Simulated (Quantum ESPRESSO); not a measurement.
A calculation with Quantum ESPRESSO 7.5 of NdN (ASE script, structure from a POSCAR):

The input run.py:

```python
import numpy as np
from ase.calculators.espresso import Espresso, EspressoProfile
from ase.io import read

atoms = read('POSCAR')
atoms.set_initial_magnetic_moments([3.0, 0.0])

input_data = {
    'control': {'calculation': 'scf', 'prefix': 'pwscf', 'outdir': './tmp', 'tprnfor': True, 'tstress': True, 'disk_io': 'nowf'},
    'system': {'ecutwfc': 60.0, 'ecutrho': 480.0, 'nbnd': 19, 'input_dft': 'pbesol', 'occupations': 'smearing', 'smearing': 'fd', 'degauss': 0.00367493, 'nspin': 2},
    'electrons': {'conv_thr': 4e-10, 'electron_maxstep': 120, 'mixing_beta': 0.3},
}
pseudopotentials = {'Nd': 'Nd.paw.z_14.atompaw.wentzcovitch.v1.2.upf', 'N': 'N.pbe-n-radius_5.UPF'}
profile = EspressoProfile(command='mpirun -n 2 pw.x -nk 2', pseudo_dir='pseudo')
dft = Espresso(profile=profile, input_data=input_data, pseudopotentials=pseudopotentials, kpts=(9, 9, 9), koffset=(0, 0, 0))
atoms.calc = dft

print(f'energy {atoms.get_potential_energy():.8f} eV')
print('forces (eV/A)')
print(np.round(atoms.get_forces(), 6))
print('stress (eV/A^3, Voigt)')
print(np.round(atoms.get_stress(), 8))
print(f'Fermi level {dft.get_fermi_level():.4f} eV')
```

The input POSCAR:

```
NdN
1.0
    0.0000000000      2.5660000000      2.5660000000
    2.5660000000      0.0000000000      2.5660000000
    2.5660000000      2.5660000000      0.0000000000
Nd N
1 1
Direct
    0.5000000000      0.5000000000      0.5000000000
    0.0000000000      0.0000000000      0.0000000000
```

Potentials or basis: SSSP 1.3 efficiency PBE.

Launch:

```console
$ OMP_NUM_THREADS=1 python run.py
```

**Question.** Write the same calculation in another form: native input, structure typed inline.

**Answer.** As run:

The input pw.in:

```
&CONTROL
  calculation = 'scf'
  prefix = 'pwscf'
  outdir = './tmp'
  pseudo_dir = './pseudo'
  tprnfor = .true.
  tstress = .true.
  disk_io = 'low'
/
&SYSTEM
  ibrav = 0
  nat = 2
  ntyp = 2
  ecutwfc = 60
  ecutrho = 480
  nbnd = 19
  input_dft = 'pbesol'
  occupations = 'smearing'
  smearing = 'fd'
  degauss = 0.00367493
  nspin = 2
  starting_magnetization(1) = 0.2143
  starting_magnetization(2) = 0
/
&ELECTRONS
  conv_thr = 4d-10
  electron_maxstep = 120
  mixing_beta = 0.3
/
ATOMIC_SPECIES
Nd   144.2420 Nd.paw.z_14.atompaw.wentzcovitch.v1.2.upf
N     14.0070 N.pbe-n-radius_5.UPF
CELL_PARAMETERS angstrom
   0.0000000000    2.5660000000    2.5660000000
   2.5660000000    0.0000000000    2.5660000000
   2.5660000000    2.5660000000    0.0000000000
ATOMIC_POSITIONS crystal
Nd     0.5000000000    0.5000000000    0.5000000000
N      0.0000000000    0.0000000000    0.0000000000
K_POINTS automatic
9 9 9 0 0 0
```

The input pp_density.in:

```
&INPUTPP
  prefix = 'pwscf'
  outdir = './tmp'
  filplot = 'density.dat'
  plot_num = 0
/
&PLOT
  nfile = 1
  filepp(1) = 'density.dat'
  iflag = 3
  output_format = 6
  fileout = 'density.cube'
/
```

Contents of pp_potential.in:

```
&INPUTPP
  prefix = 'pwscf'
  outdir = './tmp'
  filplot = 'potential.dat'
  plot_num = 11
/
&PLOT
  nfile = 1
  filepp(1) = 'potential.dat'
  iflag = 3
  output_format = 6
  fileout = 'potential.cube'
/
```

File pp_spin.in:

```
&INPUTPP
  prefix = 'pwscf'
  outdir = './tmp'
  filplot = 'spin.dat'
  plot_num = 6
/
&PLOT
  nfile = 1
  filepp(1) = 'spin.dat'
  iflag = 3
  output_format = 6
  fileout = 'spin.cube'
/
```

Potentials or basis: SSSP 1.3 efficiency PBE.

Run with:

```bash
$ OMP_NUM_THREADS=1 mpirun -n 2 pw.x -nk 2 -in pw.in > pw.out
$ OMP_NUM_THREADS=1 mpirun -n 1 pp.x -in pp_density.in > pp_density.out
$ OMP_NUM_THREADS=1 mpirun -n 1 pp.x -in pp_potential.in > pp_potential.out
$ OMP_NUM_THREADS=1 mpirun -n 1 pp.x -in pp_spin.in > pp_spin.out
```

Both were run:

|  | ASE script, structure from a POSCAR | native input, structure typed inline |
| --- | --- | --- |
| Pressure | -9.1 GPa | -9.1 GPa |
| Band gap on the k mesh | none (metal or under the smearing width) | none (metal or under the smearing width) |
| Net moment | 2.98 μB per cell | 2.98 μB per cell |
| Absolute moment | 3.36 μB per cell | 3.36 μB per cell |
| Site moments | Nd +2.91; N -0.19 μB | Nd +2.91; N -0.19 μB |
| Valence electrons inside the program's atomic spheres | Nd 10.29; N 5.36 | Nd 10.29; N 5.36 |

Keys that steer only the numerical path or the files written may differ.

Caveat: the potentials were made for another functional, which shifts forces and pressure; the magnetic or orbital state may not be the lowest; spin-orbit coupling is left out, which moves the levels of the heavy elements; without U or exact exchange the f levels are misplaced, which can close gaps and shift moments and volumes.

Of two timed runs behind this (PBEsol single point; inputs of 2 atoms), the shorter needed 1.9 min of wall time and the longer 2.1 min, on 2 MPI ranks of Arm Neoverse V1. The hosts were shared, so the times are rough.
